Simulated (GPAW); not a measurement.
# NbIr (P4/mmm) in GPAW: single point with PBE

Aim: the single point of NbIr with PBE.

Program: GPAW 26.7.0. These are calculated values, not measurements. Logs are shortened: lines on timing, memory, paths and dates and some standing lists are left out, and cuts for length are marked. The log counts tension as positive stress, the text compression.

## 1. The structure

Symmetry: P4/mmm, No. 123, tetragonal system. The conventional cell has a = 2.850 Å, b = 2.850 Å, c = 3.861 Å, α = 90.00°, β = 90.00°, γ = 90.00°. Ir (site symmetry 4/mmm) is surrounded by 8 Nb at 2.79 Å and 4 Ir at 2.85 Å. Nb (site symmetry 4/mmm) has 8 Ir at 2.79 Å and 4 Nb at 2.85 Å as nearest neighbours.

## 2. Single point, PBE

run.py reads:

```python
from ase import Atoms
from ase.dft.bandgap import bandgap
from ase.io import write
from ase.units import GPa
from gpaw import GPAW, PW

atoms = Atoms(['Ir', 'Nb'],
              cell=[[2.850347435, 0.0, 0.0],
                    [0.0, 2.850347435, 0.0],
                    [0.0, 0.0, 3.861]],
              scaled_positions=[[0.0, 0.0, 0.0],
                                [0.5, 0.5, 0.5]],
              pbc=True)

calc = GPAW(mode=PW(500),
            xc='PBE',
            kpts={'size': (8, 8, 6), 'gamma': True},
            occupations={'name': 'fermi-dirac', 'width': 0.05},
            nbands=27,
            maxiter=120,
            txt='gpaw.txt')
atoms.calc = calc
energy = atoms.get_potential_energy()
forces = atoms.get_forces()
stress = atoms.get_stress()
calc.write('gs.gpw')
write('result.traj', atoms)
print(f'Energy: {energy:.6f} eV')
print('Forces (eV/A):')
print(forces.round(4))
print('Stress (GPa):', (stress / GPa).round(3))
print('Fermi level:', round(calc.get_fermi_level(), 4), 'eV')
print(f'Gap: {bandgap(calc)[0]:.4f} eV, direct: {bandgap(calc, direct=True)[0]:.4f} eV')
```

Potentials or basis: GPAW PAW data sets (gpaw-data 1.2.1), pw.

Command:

```
OMP_NUM_THREADS=1 python run.py
```

gpaw.txt:

```text
__  _  _
 | _ |_)|_||  |
 |__||  | ||/\| - 26.7.0

Input parameters:
  mode=PW(ecut=500.0),
  kpts=MonkhorstPack(size=(8, 8, 6), gamma=True),
  maxiter=120,
  nbands=27,
  occupations=Occupations(name='fermi-dirac', width=0.05),
  xc=XC(name='PBE')

Diagonalizing LCAO Hamiltonian
Converting LCAO to pw mode
   .------.
  /|      |
 * |      |
 | |  Nb  |
 | |      |
 | .------.
 |/      /
 Ir-----*

Atoms  # Å, Bohr magnetons
|   | symbol |        x |        y |        z |    initial magnetic moments |
|---|--------|----------|----------|----------|-----------------------------|
| 0 |     Ir | 0.000000 | 0.000000 | 0.000000 | ( 0.0000,  0.0000,  0.0000) |
| 1 |     Nb | 1.425174 | 1.425174 | 1.930500 | ( 0.0000,  0.0000,  0.0000) |

Unit cell  # Å
| periodic |        x |        y |        z |  lengths |    angles |
|----------|----------|----------|----------|----------|-----------|
|      yes | 2.850347 | 0.000000 | 0.000000 | 2.850347 | 90.000000 |
|      yes | 0.000000 | 2.850347 | 0.000000 | 2.850347 | 90.000000 |
|      yes | 0.000000 | 0.000000 | 3.861000 | 3.861000 | 90.000000 |

Number of symmetries: 16
Symmetry operations  # r_c * U_cc + t_c -> r_c
|    | kind |            matrix            |
|----|------|------------------------------|
|  0 |  E   |  1, 0, 0,  0, 1, 0,  0, 0, 1 |
|  1 |  σ   |  1, 0, 0,  0, 1, 0,  0, 0,-1 |
|  2 |  σ   |  1, 0, 0,  0,-1, 0,  0, 0, 1 |
|  3 |  C2  |  1, 0, 0,  0,-1, 0,  0, 0,-1 |
|  4 |  σ   |  0, 1, 0,  1, 0, 0,  0, 0, 1 |
|  5 |  C2  |  0, 1, 0,  1, 0, 0,  0, 0,-1 |
|  6 |  C4  |  0, 1, 0, -1, 0, 0,  0, 0, 1 |
|  7 |  S4  |  0, 1, 0, -1, 0, 0,  0, 0,-1 |
|  8 |  C4  |  0,-1, 0,  1, 0, 0,  0, 0, 1 |
|  9 |  S4  |  0,-1, 0,  1, 0, 0,  0, 0,-1 |
| 10 |  σ   |  0,-1, 0, -1, 0, 0,  0, 0, 1 |
| 11 |  C2  |  0,-1, 0, -1, 0, 0,  0, 0,-1 |
| 12 |  σ   | -1, 0, 0,  0, 1, 0,  0, 0, 1 |
| 13 |  C2  | -1, 0, 0,  0, 1, 0,  0, 0,-1 |
| 14 |  C2  | -1, 0, 0,  0,-1, 0,  0, 0, 1 |
| 15 |  i   | -1, 0, 0,  0,-1, 0,  0, 0,-1 |

BZ-sampling:
  Number of BZ points: 384
  Number of IBZ points: 60

  Monkhorst-Pack size: [8, 8, 6]
  Monkhorst-Pack shift: [0.0625, 0.0625, 0.08333333333333333]

K-points  # in reciprocal-cell coordinates
|     |                                coordinates |     weight |
|-----|--------------------------------------------|------------|
|   0 | (  0.00000000,   0.00000000,   0.00000000) | 0.00260417 |
|   1 | (  0.00000000,   0.00000000,   0.16666667) | 0.00520833 |
|   2 | (  0.00000000,   0.00000000,   0.33333333) | 0.00520833 |
|   3 | (  0.00000000,   0.00000000,   0.50000000) | 0.00260417 |
|   4 | (  0.12500000,   0.00000000,   0.00000000) | 0.01041667 |
|   5 | (  0.12500000,   0.00000000,   0.16666667) | 0.02083333 |
|   6 | (  0.12500000,   0.00000000,   0.33333333) | 0.02083333 |
|   7 | (  0.12500000,   0.00000000,   0.50000000) | 0.01041667 |
|   8 | (  0.12500000,   0.12500000,   0.00000000) | 0.01041667 |
|   9 | (  0.12500000,   0.12500000,   0.16666667) | 0.02083333 |
| ... |                                            |            |
|  59 | (  0.50000000,   0.50000000,   0.50000000) | 0.00260417 |

Plane wave coefficients: 812
Cutoff: 500.0 eV

Spin-components: 1 (collinear spins)
Bands:           27
Projectors:      12
Spin-degeneracy: 2
Datatype:        complex128

Parallelization:
  kpt:    1
  domain: 1
  band:   1

Density:
  Valence electrons: 28.0
  Components: 1
  Grid points: [15 15 20]
  Charge: 0.0  # |e|

Potential:
  Grid points: [15 15 20]

species:
  Ir:
    name:    Iridium
    Z:       77.0
    valence: 15
    core:    62
    charge:  0.0  # [|e|]
    compensation charges:
      type: gauss
      rc: 0.40  # [Å]
      lmax: 2
    cutoffs:
      filter: 2.40  # [Å]
      core: 2.36  # [Å]
    projectors
    | kind |    occ | energy [eV] | rcut [Å] |
    |------|--------|-------------|----------|
    |   6s |  2.000 |      -6.307 |    1.296 |
    |   5p |  6.000 |     -54.741 |    1.328 |
    |   6p |  0.000 |      -1.224 |    1.328 |
    |   5d |  7.000 |      -7.169 |    1.286 |
    |    s |        |      20.905 |    1.296 |
    |    d |        |      20.043 |    1.286 |

    Using partial waves for Ir as LCAO basis

  Nb:
    name:    Niobium
    Z:       41.0
    valence: 13
    core:    28
    charge:  0.0  # [|e|]
    compensation charges:
      type: gauss
      rc: 0.40  # [Å]
      lmax: 2
    cutoffs:
      filter: 2.35  # [Å]
      core: 1.51  # [Å]
    projectors
    | kind |    occ | energy [eV] | rcut [Å] |
    |------|--------|-------------|----------|
    |   4s |  2.000 |     -58.361 |    1.323 |
    |   5s |  1.000 |      -3.980 |    1.323 |
    |   4p |  6.000 |     -34.526 |    1.323 |
    |   5p |  0.000 |      -1.111 |    1.323 |
    |   4d |  4.000 |      -3.041 |    1.244 |
    |    d |        |      24.171 |    1.244 |

    Using partial waves for Nb as LCAO basis

Reference energy: -588390.997125  # eV

eigensolver:
  PPCG
  Converge bands: occupied
  niter=2

density mixing:
  MSR1-Mixer
  Pratt-step length: 0.05
  Maximum mixing coefficient: 0.75
  Old densities: 10
  SVD Regularization: 0.005
  Good broyden scale: 1.0
  Trust region scale: 1.0
  Backstep threshold: 4.0
  History deletion threshold: 6.0
  Fourier metric: weight=20.0, sigma=0.015

occupation numbers:
  Fermi-Dirac:
    width: 0.0500  # eV

poisson solver:
  ecut: 4000.0  # eV

xc functional:
  name: PBE with 2 nearest neighbor stencil

convergence criteria:
- Maximum [total energy] change in last 3 cyles: 0.0005 eV / valence electron
- Maximum integral of absolute [dens]ity change: 0.0001 electrons / valence electron
- Maximum integral of absolute [eigenst]ate change: 4e-08 eV^2 / valence electron
maximum number of iterations: 120

SCF iterations
|iter     | |      energy | eigst |  dens |
|---------|-|-------------|-------|-------|
|iter:   1| |  -22.183488 | +0.13 |       |
|iter:   2| |  -21.763048 | -2.43 | -1.10 |
|iter:   3| |  -20.833657 | -1.88 | -1.17 |
|iter:   4| |  -20.800236 | -2.61 | -1.61 |
|iter:   5| |  -20.791839 | -3.45 | -1.94 |
|iter:   6| |  -20.799007c| -3.40 | -2.25 |
|iter:   7| |  -20.796231c| -4.44 | -2.44 |
|iter:   8| |  -20.796282c| -5.83 | -3.49 |
|iter:   9| |  -20.796260c| -6.72 | -3.77 |
|iter:  10| |  -20.796261c| -8.15c| -4.84c|

Converged in 10 steps
Energy contributions relative to reference atoms: (reference = -588390.997125)

Energy contributions:
  Kinetic:           6.176477
  Coulomb:         -10.779391
  Zero:             -0.265605
  External:          0.000000
  Xc:              -15.918452
  Entropy:          -0.018577
  Spinorbit:         0.000000
  ----------------------------
  Free energy:     -20.805549
  Extrapolated:    -20.796261

dipole moment: (-10.366876, -10.366876, -14.042676)  # |e|*Ang

Fermi level: 13.191
Eigenvalues  # (at kpt = [0.000, 0.000, 0.000])
| band index |      eig [eV] | occ [0-2] |
|------------|---------------|-----------|
|          0 |       -41.667 |     2.000 |
|        ... |               |           |
|          6 |       -17.267 |     2.000 |
|          7 |         4.794 |     2.000 |
|          8 |         7.350 |     2.000 |
|          9 |         7.772 |     2.000 |
|         10 |        10.985 |     2.000 |
|         11 |        10.985 |     2.000 |
[... 8 lines left out ...]
|         20 |        24.813 |     0.000 |
|         21 |        26.554 |     0.000 |
|        ... |               |           |
|         26 |        34.206 |     0.000 |

No gap
No difference between direct/indirect transitions

Forces  # eV/Ang
|       x |       y |       z |
|---------|---------|---------|
| 0.00000 | 0.00000 | 0.00000 |  # Ir   0
| 0.00000 | 0.00000 | 0.00000 |  # Nb   1

Stress tensor  # eV/Ang^3
|         x |         y |         z |
|-----------|-----------|-----------|
| -0.032838 |  0.000000 |  0.000000 |
|  0.000000 | -0.032838 |  0.000000 |
|  0.000000 |  0.000000 | -0.027281 |

# Writing to gs.gpw (mode='')
```

Wall time 23 s (1 thread of Arm Neoverse V1, shared host); peak memory 0.16 GiB.

Results:

| Quantity | Value |
| --- | --- |
| Free energy | -20.8055 eV |
| Pressure | 5.0 GPa |
| Band gap on the k mesh | none (metal or under the smearing width) |

Levels at points of the mesh, in eV from the Fermi level:
```
           k point  band 10  band 11  band 12  band 13  band 14  band 15  band 16  band 17  band 18  band 19
(0.00, 0.00, 0.00)    -5.42    -2.21    -2.21    -0.92    -0.23     1.54     3.87     4.45     4.51     4.51
(0.00, 0.00, 0.50)    -4.50    -2.47    -1.93    -1.28    -1.28     0.01     0.99     1.80     1.80     3.97
(0.50, 0.00, 0.00)    -3.41    -3.20    -1.79    -1.72    -1.53    -0.97     1.18     2.69     2.83     7.04
(0.50, 0.00, 0.50)    -2.57    -2.54    -2.31    -0.42     0.55     1.29     1.70     3.59     4.39     4.51
(0.50, 0.50, 0.00)    -5.25    -5.25     1.46     2.11     2.93     2.93     4.30     4.33     4.33     5.95
(0.50, 0.50, 0.50)    -3.39    -3.39    -2.10    -2.10    -1.26     1.47     2.53     5.96     6.83    10.37
```

Caveat: the cutoff is short for stress and forces, so pressures can be off by a GPa or more.
